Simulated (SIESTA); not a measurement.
MgGeP2:

```
Ge P Mg
1.0
    -2.87964    2.87964    5.31203
     2.87964   -2.87964    5.31203
     2.87964    2.87964   -5.31203
Ge P Mg
2 4 2
Direct
  0.75000 0.25000 0.50000
  0.00000 0.00000 0.00000
  0.65544 0.12500 0.03044
  0.09456 0.62500 0.96956
  0.37500 0.34456 0.46956
  0.87500 0.90544 0.53044
  0.25000 0.75000 0.50000
  0.50000 0.50000 0.00000
```

The cell comes from a database or a generator and needn't be the stable form of this composition.

- Program: SIESTA 5.4.2
- Task: single point
- Functional: PBE
- Potentials or basis: PseudoDojo 0.4 standard (PBE files)
- Basis: DZP (energy shift 0.003 Ry; two zetas on semicore shells)
- Grid cutoff: 800 Ry
- Energy shift: 0.003 Ry
- k mesh: 7 × 7 × 7
- Occupations: fermi-dirac, width 0.05 eV
- Spin: no spin polarisation

On this cell: pressure 3.2 GPa; largest force 0.238 eV/Å; band gap on the k mesh 1.41 eV, direct.

The same run follows on a disturbed copy (atoms moved at random, drawn with an rms of 0.05 Å):

```xyz
8
Lattice="-2.8796 2.8796 5.3120 2.8796 -2.8796 5.3120 2.8796 2.8796 -5.3120" Properties=species:S:1:pos:R:3 pbc="T T T"
Ge   -0.0229    2.8551    2.6910
Ge    0.0306    0.0470   -0.0251
P    -1.4676    1.5801    3.9785
P     4.3443    1.3229   -1.3071
P     1.2791    1.4043    1.3356
P     1.6206    1.5101    6.6202
Mg    2.8656   -0.0444    2.7056
Mg   -0.0403   -0.0018    5.3226
```

Question: What changes?

Answer: The energy moves by +12.5 meV/atom; pressure 3.1 GPa; largest force 0.859 eV/Å; band gap on the k mesh 1.28 eV, indirect (least direct gap 1.33 eV).

Forces on the atoms (eV/Å):
```
Ge   0.285  0.506 -0.509
Ge  -0.212 -0.346  0.105
P    0.002  0.093  0.091
P   -0.686 -0.511 -0.076
P    0.313  0.453  0.410
P   -0.149 -0.644  0.229
Mg   0.162  0.302 -0.481
Mg   0.272  0.152  0.232
```

Stress tensor (GPa, compression positive):
```
 3.37  0.71 -0.56
 0.71  2.91 -0.42
-0.56 -0.42  3.06
```

Caveats: an odd mesh through Γ misses points on the zone boundary, where band edges often lie; the basis of atomic orbitals isn't converged, which shifts pressures, moduli and gaps.

Time and hardware: two timed runs behind this (PBE single point; inputs of 8 atoms) took 2.4 min of wall time each, on one thread of Arm Neoverse V2. Launch command of the longer: `siesta < MgGeP2.fdf > MgGeP2.out 2>&1`. The hosts were shared, so the times are rough.
